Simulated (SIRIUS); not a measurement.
Here is a SIRIUS 7.10.0 calculation.

Contents of run.py:

```python
import json, subprocess
import numpy as np
from ase import Atoms
from ase.io import read
from ase.calculators.calculator import Calculator, all_changes
from ase.units import Bohr, Hartree, GPa

class Sirius(Calculator):
    """Writes sirius.json, runs sirius.scf and reads out.json."""
    implemented_properties = ["energy", "free_energy", "forces", "stress", "magmom"]

    def __init__(self, config, files):
        super().__init__()
        self.config, self.files, self.calls = config, files, 0

    def calculate(self, atoms=None, properties=["energy"], system_changes=all_changes):
        super().calculate(atoms, properties, system_changes)
        symbols = atoms.get_chemical_symbols()
        types = list(dict.fromkeys(symbols))
        order = [i for t in types for i, s in enumerate(symbols) if s == t]
        frac = atoms.get_scaled_positions(wrap=False)
        m = atoms.get_initial_magnetic_moments()
        m = m if m.ndim == 2 else np.c_[0 * m, 0 * m, m]
        spin = self.config["parameters"]["num_mag_dims"] > 0
        rows = {t: [list(frac[i]) + (list(m[i]) if spin else []) for i in order if symbols[i] == t] for t in types}
        cell = {"lattice_vectors": (atoms.cell[:] / Bohr).tolist(), "atom_types": types, "atom_files": self.files, "atoms": rows}
        json.dump({**self.config, "unit_cell": cell}, open("sirius.json", "w"), indent=1)
        self.calls += 1
        with open(f"sirius_{self.calls:03d}.out", "w") as log:
            subprocess.run(["sirius.scf", "--input=sirius.json", "--output=out.json"], stdout=log, stderr=subprocess.STDOUT, check=True)
        gs = json.load(open("out.json"))["ground_state"]
        if not gs["converged"]:
            raise RuntimeError("SCF did not converge")
        self.results = {"energy": gs["energy"]["free"] * Hartree, "free_energy": gs["energy"]["free"] * Hartree}
        if "forces" in gs:
            f = np.zeros((len(atoms), 3))
            f[order] = np.array(gs["forces"]) * Hartree / Bohr
            self.results["forces"] = f
        if "stress" in gs:
            s = np.array(gs["stress"]) * Hartree / Bohr**3
            self.results["stress"] = s.flat[[0, 4, 8, 5, 2, 1]]
        if spin:
            self.results["magmom"] = gs["magnetisation"]["total"][2]

atoms = read("InP.cif")

config = {
    "control": {
        "processing_unit": 'cpu',
        "verbosity": 2,
        "num_bands_to_print": 37,
        "print_forces": True,
        "print_stress": True,
    },
    "parameters": {
        "electronic_structure_method": 'pseudopotential',
        "xc_functionals": ['XC_GGA_X_RPBE', 'XC_GGA_C_PBE'],
        "gk_cutoff": 9.1,
        "pw_cutoff": 18.2,
        "ngridk": [7, 7, 4],
        "shiftk": [0, 0, 0],
        "smearing": 'gaussian',
        "smearing_width": 0.0018374661,
        "num_bands": 37,
        "num_mag_dims": 0,
        "num_dft_iter": 100,
        "energy_tol": 1e-08,
        "density_tol": 1e-06,
    },
    "iterative_solver": {
        "type": 'davidson',
        "min_tolerance": 1e-10,
    },
    "mixer": {
        "type": 'anderson',
        "beta": 0.7,
        "max_history": 8,
    },
    "settings": {
        "tol_ne": 1e-10,
    },
}
dft = Sirius(config, {'In': 'In.json', 'P': 'P.json'})
atoms.calc = dft
results = {"symbols": atoms.get_chemical_symbols(), "cell": atoms.cell[:].tolist(), "frac": atoms.get_scaled_positions(wrap=False).tolist(), "steps": []}

def note():
    results["steps"].append({"energy": atoms.get_potential_energy(), "cell": atoms.cell[:].tolist(), "positions": atoms.positions.tolist(),
                             "forces": atoms.get_forces().tolist(), "stress": atoms.get_stress().tolist()})
    json.dump(results, open("results.json", "w"))

note()
print("free energy (eV):", round(atoms.get_potential_energy(), 6))
print("forces (eV/A):\n", atoms.get_forces().round(5))
print("stress (GPa, Voigt, tension positive):", (atoms.get_stress() / GPa).round(4))
json.dump(results, open("results.json", "w"))
```

Contents of InP.cif:

```cif
data_InP
_cell_length_a 4.16811065
_cell_length_b 4.16811065
_cell_length_c 6.83999007
_cell_angle_alpha 90.00000000
_cell_angle_beta 90.00000000
_cell_angle_gamma 120.00000000
_space_group_name_H-M_alt 'P1'
_space_group_name_Hall 'P 1'
_space_group_IT_number 1
loop_
_space_group_symop_operation_xyz
'x,y,z'
loop_
_atom_site_label
_atom_site_type_symbol
_atom_site_symmetry_multiplicity
_atom_site_Wyckoff_symbol
_atom_site_fract_x
_atom_site_fract_y
_atom_site_fract_z
_atom_site_occupancy
In1 In 1 a 0.3333333333 0.6666666667 0.0001962500 1
In2 In 1 a 0.6666666667 0.3333333333 0.5001962500 1
P1 P 1 a 0.3333333333 0.6666666667 0.3748047500 1
P2 P 1 a 0.6666666667 0.3333333333 0.8748047500 1
```

Potentials or basis: PseudoDojo 0.5 PBE stringent (scalar relativistic).

Launch:

```console
$ upf_to_json In.upf
$ upf_to_json P.upf
$ OMP_NUM_THREADS=1 python run.py
```

**Question.** Predict the band gap on the k mesh.

**Answer.** 0.77 eV.

**Question.** Estimate the pressure.

**Answer.** 3.3 GPa.

Caveat: the potentials were made for another functional, which shifts forces and pressure; spin-orbit coupling is left out, which moves the levels of the heavy elements; an odd mesh through Γ misses points on the zone boundary, where band edges often lie.

Cost: the RPBE single point behind this (4 atoms in its input) took 4.6 min (wall time) on one thread of Arm Neoverse V1. The host was shared with other jobs.
